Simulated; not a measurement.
# BaHCl: the band gap up the ladder of functionals

The task here is to estimate one member of a computed series from the others.

Program: an electronic-structure code. PAW datasets, plane waves. The values are computed, spin-unpolarised, and not measurements.

### Starting point

The cell was relaxed beforehand with r2SCAN.

It is tetragonal, P4/nmm (No. 129); conventional cell a = 4.400 Å, c = 7.238 Å, 23.35 Å³ an atom. Ba has 4 H at 2.66 Å and 5 Cl at 3.23–3.27 Å; H has 4 Ba at 2.66 Å and 4 Cl at 3.33 Å; Cl has 5 Ba at 3.23–3.27 Å and 4 H at 3.33 Å.

As a file:

```
Ba H Cl
1.0
     4.40000    0.00000    0.00000
     0.00000    4.40000    0.00000
     0.00000    0.00000    7.23772
Ba H Cl
2 2 2
Direct
  0.00000 0.50000 0.20748
  0.50000 0.00000 0.79252
  0.00000 0.00000 0.00000
  0.50000 0.50000 0.00000
  0.00000 0.50000 0.65396
  0.50000 0.00000 0.34604
```

The first run:

input.yaml

```yaml
crystal:
  lattice:
    - [4.4000020281, 0.0, 0.0]
    - [0.0, 4.4000020281, 0.0]
    - [0.0, 0.0, 7.2377235698]
  atoms:
    - { symbol: Ba, position: [0.0, 0.5, 0.2074819643] }
    - { symbol: Ba, position: [0.5, 0.0, 0.7925180357] }
    - { symbol: H, position: [0.0, 0.0, 0.0] }
    - { symbol: H, position: [0.5, 0.5, 0.0] }
    - { symbol: Cl, position: [0.0, 0.5, 0.6539561318] }
    - { symbol: Cl, position: [0.5, 0.0, 0.3460438682] }
kpoints:
  mp_grid: { grid: [6, 6, 4] }
  band_path:
    path:
      - [[0.0, 0.0, 0.0], [6.239351164128e-52, 0.5, 0.0], [0.5, 0.5, 0.0], [0.0, 0.0, 0.0], [0.0, 0.0, 0.5], [6.239351164128e-52, 0.5, 0.5], [0.5, 0.5, 0.5], [0.0, 0.0, 0.5]]
      - [[6.239351164128e-52, 0.5, 0.0], [6.239351164128e-52, 0.5, 0.5]]
      - [[0.5, 0.5, 0.0], [0.5, 0.5, 0.5]]
    npoints: 10
hamiltonian:
  xc: pbe
scf:
  occupations: { method: fermi_dirac, width: 0.02 }
  n_extra_bands: 5
output:
  forces: true
  stress: true
  eigenvalues: true
```

On the command line:

```console
$ dft run input.yaml --threads 2 --pin off --max-ram 20275MiB --backend cpu --events-out ev --progress --plain --runs-dir out
```

Among the steps run: PBE band path; Single point with r2SCAN; Single point with HSE06; Single point with PBE+SOC; Single point with PBE0; LDA at the same geometry; Single point with DDH-PBE0; r2SCAN0.

One of the session's tables, all rows but one given; the rest of the session is left out.

| level | gap (eV) |
| --- | --- |
| PBE | 3.41 |
| r2SCAN | 3.79 |
| HSE06 | 4.52 |
| PBE+SOC | 3.41 |
| PBE0 | 5.25 |
| LDA | 3.12 |
| DDH-PBE0 | 5.46 |
| r2SCAN0 | ? |

**Question.** Estimate the row for r2SCAN0.

As computed: gap (eV): 5.47. In the column «gap (eV)» it is the highest.

Meshes: PBE 6×6×4, r2SCAN 6×6×4, HSE06 4×4×2, PBE+SOC 6×6×4, PBE0 4×4×2, LDA 6×6×4, DDH-PBE0 4×4×2, r2SCAN0 4×4×2

In words: The gap runs from 3.12 eV (LDA) to 5.47 eV (r2SCAN0). PBE reaches 76 % of the HSE06 value, and r2SCAN 84 %. PBE0 lies 0.73 eV above HSE06, which differs from it by screening the long-range exchange.

Caveats from the session: Warnings in the runs' records: stress scf threshold loose, stress exchange threshold loose.

Timing: 8 timed runs behind this (inputs of 6 atoms) took 2.6 to 55 s of wall time each (median 37 s), on 2 threads of AMD EPYC 7R13 (Zen 3), plus one NVIDIA H100 GPU for 5 of the runs. Among them: LDA single point, 2.6 s on 2 threads; PBE band structure, 4.8 s on 2 threads; r2SCAN single point, 6.1 s on 2 threads; HSE06 single point, 39 s on one NVIDIA H100 GPU, with 2 threads; r2SCAN0 single point, 55 s on one NVIDIA H100 GPU, with 2 threads; PBE0 single point, 55 s on one NVIDIA H100 GPU, with 2 threads. The times give a sense of scale, and aren't a controlled comparison. The hosts were shared, and the program was a development build.
